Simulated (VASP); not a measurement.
# MgIn2O4 (Fd-3m) in VASP: electric field gradients with PBE

Aim: the electric field gradients of MgIn2O4 with PBE.

Program: VASP 6.6.1. These are calculated values, not measurements. Logs are shortened: lines on timing, memory, paths and dates and some standing lists are left out, and cuts for length are marked.

**1. The structure**

Symmetry: Fd-3m, No. 227, cubic system. The conventional cell has a = 9.060 Å, b = 9.060 Å, c = 9.060 Å, α = 90.00°, β = 90.00°, γ = 90.00°. Mg (site symmetry -43m) is surrounded by 4 O at 2.05 Å. Around In (site symmetry -3m) lie 6 O at 2.21 Å. O (site symmetry 3m) is surrounded by 1 Mg at 2.05 Å and 3 In at 2.21 Å.

The cell comes from a database or a generator and needn't be the stable form of this composition.

**2. Electric field gradients, PBE**

Input file INCAR:

```
SYSTEM = MgIn2O4
PREC = Accurate
ENCUT = 520
EDIFF = 1E-8
ISMEAR = -1
SIGMA = 0.02
LREAL = .False.
LASPH = .True.
NELM = 80
ALGO = Normal
ISIF = 2
LWAVE = .False.
LCHARG = .False.
GGA = PE
LEFG = .True.
NBANDS = 65
```

Input file KPOINTS:

```
regular mesh
0
Gamma
  4 4 4
  0 0 0
```

Input file POSCAR:

```
MgIn2O4
1.0
    0.0000000000      4.5298410000      4.5298410000
    4.5298410000      0.0000000000      4.5298410000
    4.5298410000      4.5298410000      0.0000000000
Mg In O
2 4 8
Direct
    0.2500000000      0.2500000000      0.2500000000
    0.0000000000      0.0000000000      0.0000000000
    0.1250000000      0.6250000000      0.6250000000
    0.6250000000      0.6250000000      0.6250000000
    0.6250000000      0.1250000000      0.6250000000
    0.6250000000      0.6250000000      0.1250000000
    0.8691220000      0.8691220000      0.8691220000
    0.8573660000      0.3808780000      0.3808780000
    0.3808780000      0.3808780000      0.8573660000
    0.3808780000      0.8573660000      0.3808780000
    0.8691220000      0.8691220000      0.3926340000
    0.8691220000      0.3926340000      0.8691220000
    0.3808780000      0.3808780000      0.3808780000
    0.3926340000      0.8691220000      0.8691220000
```

Potentials or basis: VASP PAW PBE potentials, release 64 (Mg, In_d, O).

Run with:

```bash
> cat potpaw_PBE.64/Mg/POTCAR potpaw_PBE.64/In_d/POTCAR potpaw_PBE.64/O/POTCAR > POTCAR
> mpirun -np 1 vasp_std > vasp.out
```

OUTCAR:

```text
SYSTEM = MgIn2O4
   PREC = Accurate
   ENCUT = 520
   EDIFF = 1E-8
   ISMEAR = -1
   LREAL = .False.
   LASPH = .True.
   NELM = 80
   ISIF = 2
   GGA = PE

 ion  position               nearest neighbor table
   1  0.250  0.250  0.250-   8 2.05   9 2.05  10 2.05  13 2.05   5 3.76   6 3.76   3 3.76   4 3.76
                             4 3.76   4 3.76   3 3.76   3 3.76   6 3.76   5 3.76   5 3.76   6 3.76
   2  0.000  0.000  0.000-  11 2.05  12 2.05  14 2.05   7 2.05   5 3.76   6 3.76   4 3.76   4 3.76
                             4 3.76   3 3.76   5 3.76   6 3.76   3 3.76   6 3.76   5 3.76   3 3.76
   3  0.125  0.625  0.625-   7 2.21  13 2.21  10 2.21  11 2.21  12 2.21   9 2.21   4 3.20   6 3.20
                             5 3.20   4 3.20   5 3.20   6 3.20   1 3.76   2 3.76   1 3.76   2 3.76
   4  0.625  0.625  0.625-   8 2.21   9 2.21  10 2.21  11 2.21  12 2.21  14 2.21   3 3.20   5 3.20
                             6 3.20   6 3.20   5 3.20   3 3.20   2 3.76   1 3.76   2 3.76   1 3.76
   5  0.625  0.125  0.625-   7 2.21  13 2.21   9 2.21  11 2.21   8 2.21  14 2.21   4 3.20   6 3.20
                             3 3.20   4 3.20   6 3.20   3 3.20   1 3.76   2 3.76   2 3.76   1 3.76
   6  0.625  0.625  0.125-   7 2.21  13 2.21  10 2.21  12 2.21   8 2.21  14 2.21   4 3.20   3 3.20
                             4 3.20   5 3.20   5 3.20   3 3.20   1 3.76   2 3.76   2 3.76   1 3.76
   7  0.869  0.869  0.869-   2 2.05   3 2.21   5 2.21   6 2.21
   8  0.857  0.381  0.381-   1 2.05   4 2.21   5 2.21   6 2.21
   9  0.381  0.381  0.857-   1 2.05   4 2.21   3 2.21   5 2.21
  10  0.381  0.857  0.381-   1 2.05   4 2.21   3 2.21   6 2.21
  11  0.869  0.869  0.393-   2 2.05   4 2.21   3 2.21   5 2.21
  12  0.869  0.393  0.869-   2 2.05   4 2.21   3 2.21   6 2.21
  13  0.381  0.381  0.381-   1 2.05   3 2.21   5 2.21   6 2.21
  14  0.393  0.869  0.869-   2 2.05   4 2.21   5 2.21   6 2.21

  LATTYP: Found a face centered cubic cell.
 ALAT       =     9.0596820000

  Lattice vectors:

 A1 = (   0.0000000000,   4.5298410000,   4.5298410000)
 A2 = (   4.5298410000,   0.0000000000,   4.5298410000)
 A3 = (   4.5298410000,   4.5298410000,   0.0000000000)

Analysis of symmetry for initial positions (statically):
=====================================================================
 Subroutine PRICEL returns:
 Original cell was already a primitive cell.

 Routine SETGRP: Setting up the symmetry group for a
 face centered cubic supercell.

 Subroutine GETGRP returns: Found 48 space group operations
 (whereof 24 operations were pure point group operations)
 out of a pool of 48 trial point group operations.

The static configuration has the point symmetry T_d .
 The point group associated with its full space group is O_h .

Analysis of symmetry for dynamics (positions and initial velocities):
=====================================================================
 Subroutine PRICEL returns:
 Original cell was already a primitive cell.

 Routine SETGRP: Setting up the symmetry group for a
 face centered cubic supercell.

 Subroutine GETGRP returns: Found 48 space group operations
 (whereof 24 operations were pure point group operations)
 out of a pool of 48 trial point group operations.

The dynamic configuration has the point symmetry T_d .
 The point group associated with its full space group is O_h .

 Subroutine INISYM returns: Found 48 space group operations
 (whereof 24 operations are pure point group operations),
 and found     1 'primitive' translations

----------------------------------------------------------------------------------------

                                     Primitive cell

  volume of cell :     185.8998

  direct lattice vectors                    reciprocal lattice vectors
     0.000000000  4.529841000  4.529841000    -0.110379150  0.110379150  0.110379150
     4.529841000  0.000000000  4.529841000     0.110379150 -0.110379150  0.110379150
     4.529841000  4.529841000  0.000000000     0.110379150  0.110379150 -0.110379150

  length of vectors
     6.406162578  6.406162578  6.406162578     0.191182296  0.191182296  0.191182296

  position of ions in fractional coordinates (direct lattice)
     0.250000000  0.250000000  0.250000000
     0.000000000  0.000000000  0.000000000
     0.125000000  0.625000000  0.625000000
     0.625000000  0.625000000  0.625000000
     0.625000000  0.125000000  0.625000000
     0.625000000  0.625000000  0.125000000
     0.869122000  0.869122000  0.869122000
[... 124 lines left out ...]

  energy without entropy =      -79.19550960  energy(sigma->0) =      -79.19550960

 E-fermi :   4.2942     XC(G=0): -10.4220

 val. band max:        3.8491340541   @ k =   0.0000   0.0000   0.0000
 cond. band min:       5.6667308677   @ k =   0.0000   0.0000   0.0000
 fundamental gap:      1.8175968136
 Fermi energy:         4.2941622107

 k-point     1 :       0.0000    0.0000    0.0000
  band No.  band energies     occupation
      1     -13.3276      2.00000
      2     -12.7485      2.00000
      3     -12.7485      2.00000
      4     -12.7485      2.00000
      5     -12.3803      2.00000
      6     -12.2511      2.00000
[... 525 lines left out ...]
     63      13.4816      0.00000
     64      13.4816      0.00000
 [bands above 64 left out]

------------------------ aborting loop because EDIFF is reached ----------------------------------------

  FORCE on cell =-STRESS in cart. coord.  units (eV):
  Direction    XX          YY          ZZ          XY          YZ          ZX
  --------------------------------------------------------------------------------------
  -------------------------------------------------------------------------------------
  Total       -0.3515467     -0.3515467     -0.3515467      0.0000000      0.0000000      0.0000000
  in kB       -3.0298051     -3.0298051     -3.0298051      0.0000000      0.0000000      0.0000000
  external PRESSURE =      -3.0298051 kB  Pullay stress =       0.0000000 kB

 VOLUME and BASIS-vectors are now :
 -----------------------------------------------------------------------------
  energy-cutoff  :      520.00
  volume of cell :      185.90
      direct lattice vectors                 reciprocal lattice vectors
     0.000000000  4.529841000  4.529841000    -0.110379150  0.110379150  0.110379150
     4.529841000  0.000000000  4.529841000     0.110379150 -0.110379150  0.110379150
     4.529841000  4.529841000  0.000000000     0.110379150  0.110379150 -0.110379150

 POSITION                                       TOTAL-FORCE (eV/Angst)
 -----------------------------------------------------------------------------------
      2.26492      2.26492      2.26492        -0.000000     -0.000000     -0.000000
      0.00000      0.00000      0.00000        -0.000000     -0.000000     -0.000000
      5.66230      3.39738      3.39738        -0.000000     -0.000000     -0.000000
      5.66230      5.66230      5.66230        -0.000000     -0.000000     -0.000000
      3.39738      5.66230      3.39738        -0.000000     -0.000000     -0.000000
      3.39738      3.39738      5.66230        -0.000000     -0.000000     -0.000000
      7.87397      7.87397      7.87397         0.017907      0.017907      0.017907
      3.45063      5.60905      5.60905        -0.017907      0.017907      0.017907
      5.60905      5.60905      3.45063         0.017907      0.017907     -0.017907
      5.60905      3.45063      5.60905         0.017907     -0.017907      0.017907
      5.71555      5.71555      7.87397        -0.017907     -0.017907      0.017907
      5.71555      7.87397      5.71555        -0.017907      0.017907     -0.017907
      3.45063      3.45063      3.45063        -0.017907     -0.017907     -0.017907
      7.87397      5.71555      5.71555         0.017907     -0.017907     -0.017907
 -----------------------------------------------------------------------------------
    total drift:                               -0.000000     -0.000000      0.000000

  FREE ENERGIE OF THE ION-ELECTRON SYSTEM (eV)
  ---------------------------------------------------
  free  energy   TOTEN  =       -79.1955095983 eV

  energy  without entropy=      -79.1955095983  energy(sigma->0) =      -79.19550960

 Electric field gradients (V/A^2)
---------------------------------------------------------------------
 ion       V_xx      V_yy      V_zz      V_xy      V_xz      V_yz
---------------------------------------------------------------------
   1      -0.000    -0.000     0.000    -0.000    -0.000    -0.000
   2      -0.000    -0.000     0.000    -0.000    -0.000    -0.000
   3       0.000    -0.000    -0.000    13.281    13.281   -13.281
   4       0.000     0.000     0.000   -13.281   -13.281   -13.281
   5      -0.000     0.000    -0.000    13.281   -13.281    13.281
   6      -0.000    -0.000     0.000   -13.281    13.281    13.281
   7      -0.000    -0.000     0.000     3.132     3.132     3.132
   8      -0.000     0.000     0.000    -3.127    -3.127     3.132
   9       0.000     0.000    -0.000     3.132    -3.127    -3.127
  10       0.000    -0.000     0.000    -3.127     3.132    -3.127
  11       0.000     0.000    -0.000     3.132    -3.127    -3.127
  12       0.000    -0.000     0.000    -3.127     3.132    -3.127
  13      -0.000    -0.000     0.000     3.132     3.132     3.132
  14      -0.000     0.000     0.000    -3.127    -3.127     3.132
---------------------------------------------------------------------

 Electric field gradients after diagonalization (V/A^2)
 (convention: |V_zz| > |V_xx| > |V_yy|)
----------------------------------------------------------------------
 ion       V_xx      V_yy      V_zz     asymmetry (V_yy - V_xx)/ V_zz
----------------------------------------------------------------------
   1       0.000     0.000    -0.000       0.000
   2       0.000     0.000    -0.000       0.000
   3      13.281    13.281   -26.562       0.000
   4      13.281    13.281   -26.561       0.000
   5      13.281    13.281   -26.562       0.000
   6      13.281    13.281   -26.562       0.000
   7      -3.132    -3.132     6.264       0.000
   8      -3.132    -3.126     6.258       0.001
   9      -3.132    -3.126     6.258       0.001
  10      -3.132    -3.126     6.258       0.001
  11      -3.132    -3.126     6.258       0.001
  12      -3.132    -3.126     6.258       0.001
  13      -3.132    -3.132     6.264       0.000
  14      -3.132    -3.126     6.258       0.001
----------------------------------------------------------------------

           NMR quadrupolar parameters

 Cq : quadrupolar parameter    Cq=e*Q*V_zz/h
 eta: asymmetry parameters     (V_yy - V_xx)/ V_zz
 Q  : nuclear electric quadrupole moment in mb (millibarn)
----------------------------------------------------------------------
 ion       Cq(MHz)       eta       Q (mb)
----------------------------------------------------------------------
   1      -0.000       0.000       1.000
   2      -0.000       0.000       1.000
   3      -0.064       0.000       1.000
   4      -0.064       0.000       1.000
   5      -0.064       0.000       1.000
   6      -0.064       0.000       1.000
   7       0.015       0.000       1.000
   8       0.015       0.001       1.000
   9       0.015       0.001       1.000
  10       0.015       0.001       1.000
  11       0.015       0.001       1.000
  12       0.015       0.001       1.000
  13       0.015       0.000       1.000
  14       0.015       0.001       1.000
----------------------------------------------------------------------
```

Wall time 1.9 min (1 thread of AMD EPYC 9R45 (Zen 5), shared host); peak memory 0.32 GiB.

What came out:

```yaml
Free_energy: -79.1955 eV
Pressure: -0.3 GPa
Largest_force: 0.031 eV/Å
Band_gap_on_the_k_mesh: 1.82 eV, direct
```

Forces in eV/Å, atoms in the order of the input:
```
Mg   0.000  0.000  0.000
Mg   0.000  0.000  0.000
In   0.000  0.000  0.000
In   0.000  0.000  0.000
In   0.000  0.000  0.000
In   0.000  0.000  0.000
O    0.018  0.018  0.018
O   -0.018  0.018  0.018
O    0.018  0.018 -0.018
O    0.018 -0.018  0.018
O   -0.018 -0.018  0.018
O   -0.018  0.018 -0.018
O   -0.018 -0.018 -0.018
O    0.018 -0.018 -0.018
```

Levels at points of the mesh, in eV from the valence-band top:
```csv
k point,band 50,band 51,band 52,band 53,band 54,band 55
"(0.00, 0.00, 0.00)",0.00,0.00,0.00,1.82,5.41,5.41
"(0.50, 0.00, 0.00)",-0.28,-0.06,-0.06,4.09,4.77,6.29
"(0.50, 0.50, 0.00)",-0.44,-0.10,-0.10,4.86,4.86,6.42
```

Electric field gradients, principal values (V/Å²):
```tsv
atom	Vxx	Vyy	Vzz
1 Mg	0.000	0.000	0.000
2 Mg	0.000	0.000	0.000
3 In	13.281	13.281	-26.562
4 In	13.281	13.281	-26.561
5 In	13.281	13.281	-26.562
6 In	13.281	13.281	-26.562
7 O	-3.132	-3.132	6.264
8 O	-3.126	-3.132	6.258
9 O	-3.126	-3.132	6.258
10 O	-3.126	-3.132	6.258
11 O	-3.126	-3.132	6.258
12 O	-3.126	-3.132	6.258
13 O	-3.132	-3.132	6.264
14 O	-3.126	-3.132	6.258
```

Caveat: spin-orbit coupling is left out, which moves the levels of the heavy elements. PBE gaps usually lie below the measured ones, often by a third to a half.
